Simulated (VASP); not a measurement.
Input of a VASP 6.6.1 run:

INCAR

```
SYSTEM = Al63Cu
  PREC = Accurate
  ENCUT = 650
  EDIFF = 1E-7
  ISMEAR = 1
  SIGMA = 0.1
  LREAL = Auto
  LASPH = .True.
  NELM = 120
  ALGO = Fast
  ISIF = 2
  LWAVE = .False.
  LCHARG = .False.
  GGA = PE
  NBANDS = 164
```

KPOINTS

```
regular mesh
0
Gamma
  3 3 3
  0 0 0
```

File POSCAR:

```
Al63Cu
1.0
    0.0000000000      8.0992200000      8.0992200000
    8.0992200000      0.0000000000      8.0992200000
    8.0992200000      8.0992200000      0.0000000000
Cu Al
1 63
Direct
    0.0000000000      0.0000000000      0.0000000000
    0.0000000000      0.0000000000      0.2500000000
    0.0000000000      0.0000000000      0.5000000000
    0.0000000000      0.0000000000      0.7500000000
    0.0000000000      0.2500000000      0.0000000000
    0.0000000000      0.2500000000      0.2500000000
    0.0000000000      0.2500000000      0.5000000000
    0.0000000000      0.2500000000      0.7500000000
    0.0000000000      0.5000000000      0.0000000000
    0.0000000000      0.5000000000      0.2500000000
    0.0000000000      0.5000000000      0.5000000000
    0.0000000000      0.5000000000      0.7500000000
    0.0000000000      0.7500000000      0.0000000000
    0.0000000000      0.7500000000      0.2500000000
    0.0000000000      0.7500000000      0.5000000000
    0.0000000000      0.7500000000      0.7500000000
    0.2500000000      0.0000000000      0.0000000000
    0.2500000000      0.0000000000      0.2500000000
    0.2500000000      0.0000000000      0.5000000000
    0.2500000000      0.0000000000      0.7500000000
    0.2500000000      0.2500000000      0.0000000000
    0.2500000000      0.2500000000      0.2500000000
    0.2500000000      0.2500000000      0.5000000000
    0.2500000000      0.2500000000      0.7500000000
    0.2500000000      0.5000000000      0.0000000000
    0.2500000000      0.5000000000      0.2500000000
    0.2500000000      0.5000000000      0.5000000000
    0.2500000000      0.5000000000      0.7500000000
    0.2500000000      0.7500000000      0.0000000000
    0.2500000000      0.7500000000      0.2500000000
    0.2500000000      0.7500000000      0.5000000000
    0.2500000000      0.7500000000      0.7500000000
    0.5000000000      0.0000000000      0.0000000000
    0.5000000000      0.0000000000      0.2500000000
    0.5000000000      0.0000000000      0.5000000000
    0.5000000000      0.0000000000      0.7500000000
    0.5000000000      0.2500000000      0.0000000000
    0.5000000000      0.2500000000      0.2500000000
    0.5000000000      0.2500000000      0.5000000000
    0.5000000000      0.2500000000      0.7500000000
    0.5000000000      0.5000000000      0.0000000000
    0.5000000000      0.5000000000      0.2500000000
    0.5000000000      0.5000000000      0.5000000000
    0.5000000000      0.5000000000      0.7500000000
    0.5000000000      0.7500000000      0.0000000000
    0.5000000000      0.7500000000      0.2500000000
    0.5000000000      0.7500000000      0.5000000000
    0.5000000000      0.7500000000      0.7500000000
    0.7500000000      0.0000000000      0.0000000000
    0.7500000000      0.0000000000      0.2500000000
    0.7500000000      0.0000000000      0.5000000000
    0.7500000000      0.0000000000      0.7500000000
    0.7500000000      0.2500000000      0.0000000000
    0.7500000000      0.2500000000      0.2500000000
    0.7500000000      0.2500000000      0.5000000000
    0.7500000000      0.2500000000      0.7500000000
    0.7500000000      0.5000000000      0.0000000000
    0.7500000000      0.5000000000      0.2500000000
    0.7500000000      0.5000000000      0.5000000000
    0.7500000000      0.5000000000      0.7500000000
    0.7500000000      0.7500000000      0.0000000000
    0.7500000000      0.7500000000      0.2500000000
    0.7500000000      0.7500000000      0.5000000000
    0.7500000000      0.7500000000      0.7500000000
```

Potentials or basis: VASP PAW PBE potentials, release 64 (Cu, Al).

Launch:

```sh
$ cat potpaw_PBE.64/Cu/POTCAR potpaw_PBE.64/Al/POTCAR > POTCAR
$ mpirun -np 1 vasp_std > vasp.out
```

(1) Estimate the band gap on the k mesh.

(2) What does it give for the pressure?

(3) Estimate the largest force.

## Answers

(1) none (metal or under the smearing width).

(2) -0.6 GPa.

(3) 0.198 eV/Å.

Run time: the PBE single point behind this (64 atoms in its input) needed 33 min of wall time on one MPI rank of Intel Xeon 6975P-C (Granite Rapids). The host was shared with other jobs.
